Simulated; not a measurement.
# Relaxation of Ga$_{18}$SiP$_{17}$

Level of theory: DFT PBE, scalar-relativistic, plane waves, PAW. Run with 420 eV cutoff, 2×2×2 k-mesh, shifted by half a step, Gaussian smearing of 0.01 eV, collinear spin.

What was changed: Si on a P site (Wyckoff letter b), charge +0, atoms relaxed at the host's cell.

The starting moments were lost, and the run ended without a moment.

In a supercell of 36 atoms the defect feels its periodic images.

Command:

```bash
dft run input.yaml --threads 4 --pin off --max-ram 10240MiB --backend cpu --events-out ev --progress --plain --runs-dir out
```

Input:

```yaml
crystal:
  lattice:
    - [0.0, -6.7222579915, 6.3938254255]
    - [5.8216461915, 3.3611289958, 6.3938254255]
    - [-5.8216461915, 3.3611289958, 6.3938254255]
  atoms:
    - { symbol: Ga, position: [0.7268998041, 0.3915687662, 0.3975450182], spin: 0.2 }
    - { symbol: Ga, position: [0.3888723355, 0.3888723355, 0.7222056688] }
    - { symbol: Ga, position: [0.7222056688, 0.7222056688, 0.0555390022] }
    - { symbol: Ga, position: [0.0555390022, 0.3888723355, 0.0555390022] }
    - { symbol: Ga, position: [0.3888723355, 0.7222056688, 0.3888723355] }
    - { symbol: Ga, position: [0.7222056688, 0.0555390022, 0.7222056688] }
    - { symbol: Ga, position: [0.0555390022, 0.7222056688, 0.7222056688] }
    - { symbol: Ga, position: [0.3888723355, 0.0555390022, 0.0555390022] }
    - { symbol: Ga, position: [0.0555390022, 0.0555390022, 0.3888723355] }
    - { symbol: Ga, position: [0.7875719652, 0.448309687, 0.780876861], spin: 0.2 }
    - { symbol: Ga, position: [0.4444278911, 0.4444278911, 0.1110945577] }
    - { symbol: Ga, position: [0.7843666092, 0.7672630581, 0.4529427264], spin: 0.2 }
    - { symbol: Ga, position: [0.1076222627, 0.4406656064, 0.4475176273], spin: 0.2 }
    - { symbol: Ga, position: [0.4444278911, 0.7777612244, 0.7777612244] }
    - { symbol: Ga, position: [0.7777612244, 0.1110945577, 0.1110945577] }
    - { symbol: Ga, position: [0.1110945577, 0.7777612244, 0.1110945577] }
    - { symbol: Ga, position: [0.4444278911, 0.1110945577, 0.4444278911] }
    - { symbol: Ga, position: [0.1110945577, 0.1110945577, 0.7777612244] }
    - { symbol: Si, position: [0.8436088732, 0.5208510404, 0.5145336939], spin: 0.2 }
    - { symbol: P, position: [0.5135721089, 0.5135721089, 0.8469054423] }
    - { symbol: P, position: [0.8469054423, 0.8469054423, 0.1802387756] }
    - { symbol: P, position: [0.1802387756, 0.5135721089, 0.1802387756] }
    - { symbol: P, position: [0.5135721089, 0.8469054423, 0.5135721089] }
    - { symbol: P, position: [0.8469054423, 0.1802387756, 0.8469054423] }
    - { symbol: P, position: [0.1802387756, 0.8469054423, 0.8469054423] }
    - { symbol: P, position: [0.5135721089, 0.1802387756, 0.1802387756] }
    - { symbol: P, position: [0.1802387756, 0.1802387756, 0.5135721089] }
    - { symbol: P, position: [0.5691276645, 0.2357943312, 0.5691276645] }
    - { symbol: P, position: [0.2357943312, 0.2357943312, 0.9024609978] }
    - { symbol: P, position: [0.5691276645, 0.5691276645, 0.2357943312] }
    - { symbol: P, position: [0.9024609978, 0.2357943312, 0.2357943312] }
    - { symbol: P, position: [0.2357943312, 0.5691276645, 0.5691276645] }
    - { symbol: P, position: [0.5691276645, 0.9024609978, 0.9024609978] }
    - { symbol: P, position: [0.9024609978, 0.5691276645, 0.9024609978] }
    - { symbol: P, position: [0.2357943312, 0.9024609978, 0.2357943312] }
    - { symbol: P, position: [0.9024609978, 0.9024609978, 0.5691276645] }
  host:
    lattice:
      - [3.881097461, 0.0, 0.0]
      - [-1.9405487305, 3.3611289958, 0.0]
      - [0.0, 0.0, 6.3938254255]
    atoms:
      - { symbol: Ga, position: [0.6666666667, 0.3333333333, 0.4999503398] }
      - { symbol: Ga, position: [0.3333333333, 0.6666666667, -4.96602e-05] }
      - { symbol: P, position: [0.6666666667, 0.3333333333, 0.8740496602] }
      - { symbol: P, position: [0.3333333333, 0.6666666667, 0.3740496602] }
basis:
  ecutwfc: 420
  xc_grid: 2
kpoints:
  mp_grid: { grid: [2, 2, 2], shift: [0.5, 0.5, 0.5] }
hamiltonian:
  xc: pbe
scf:
  occupations: { method: gaussian, width: 0.01 }
output:
  forces: true
  stress: false
  eigenvalues: true
  populations: true
  charged_corrections:
    defect_position: [0.84690544, 0.51357211, 0.51357211]
    epsilon: [[12.1749, 0.0, 0.0], [0.0, 12.1749, 0.0], [0.0, 0.0, 12.9625]]
  write_density: true
  write_potential: true
  elf: true
  volumetric_format: npy
magnetization:
  spin_polarized: true
relax:
  adjacent_minimum: "off"
  f_tol: 0.025
  max_steps: 45
```

F is the free energy.

Steps:

```tsv
step	F − F(1) (eV)	largest force component (eV/Å)
1	0.0000	1.865
2	-0.2461	0.627
3	-0.2871	0.027
4	-0.2871	0.027
5	-0.2878	0.007
```

Relaxed structure:

```yaml
crystal:
  lattice:
    - [0.00000, -6.72226, 6.39383]
    - [5.82165, 3.36113, 6.39383]
    - [-5.82165, 3.36113, 6.39383]
  atoms:
    - { symbol: Ga, position: [0.72273, 0.38904, 0.38972] }
    - { symbol: Ga, position: [0.39081, 0.38835, 0.72271] }
    - { symbol: Ga, position: [0.72211, 0.72201, 0.05775] }
    - { symbol: Ga, position: [0.05573, 0.38834, 0.05775] }
    - { symbol: Ga, position: [0.39079, 0.72201, 0.38906] }
    - { symbol: Ga, position: [0.72213, 0.05707, 0.72271] }
    - { symbol: Ga, position: [0.05585, 0.72207, 0.72281] }
    - { symbol: Ga, position: [0.38882, 0.05506, 0.05579] }
    - { symbol: Ga, position: [0.05572, 0.05706, 0.38907] }
    - { symbol: Ga, position: [0.77976, 0.44602, 0.77980] }
    - { symbol: Ga, position: [0.44408, 0.44459, 0.11102] }
    - { symbol: Ga, position: [0.77977, 0.77911, 0.44669] }
    - { symbol: Ga, position: [0.11289, 0.44600, 0.44667] }
    - { symbol: Ga, position: [0.44521, 0.77730, 0.77795] }
    - { symbol: Ga, position: [0.77827, 0.11036, 0.11106] }
    - { symbol: Ga, position: [0.11103, 0.77731, 0.11211] }
    - { symbol: Ga, position: [0.44409, 0.11035, 0.44523] }
    - { symbol: Ga, position: [0.11104, 0.11144, 0.77797] }
    - { symbol: Si, position: [0.84656, 0.51279, 0.51347] }
    - { symbol: P, position: [0.51432, 0.51268, 0.84787] }
    - { symbol: P, position: [0.84641, 0.84720, 0.18124] }
    - { symbol: P, position: [0.18091, 0.51268, 0.18122] }
    - { symbol: P, position: [0.51433, 0.84719, 0.51335] }
    - { symbol: P, position: [0.84643, 0.18058, 0.84788] }
    - { symbol: P, position: [0.18064, 0.84687, 0.84754] }
    - { symbol: P, position: [0.51338, 0.17967, 0.18034] }
    - { symbol: P, position: [0.18093, 0.18057, 0.51336] }
    - { symbol: P, position: [0.56811, 0.23436, 0.56804] }
    - { symbol: P, position: [0.23587, 0.23602, 0.90281] }
    - { symbol: P, position: [0.56810, 0.56736, 0.23505] }
    - { symbol: P, position: [0.90105, 0.23438, 0.23508] }
    - { symbol: P, position: [0.23885, 0.56922, 0.56994] }
    - { symbol: P, position: [0.56979, 0.90212, 0.90279] }
    - { symbol: P, position: [0.90299, 0.56924, 0.90580] }
    - { symbol: P, position: [0.23584, 0.90211, 0.23674] }
    - { symbol: P, position: [0.90299, 0.90508, 0.56996] }
```

The run converged. It took 4.7 min on 4 threads of Intel(R) Xeon(R) Platinum 8259CL CPU @ 2.50GHz (Skylake/Cascade Lake), on a shared host, peak memory 3.2 GiB.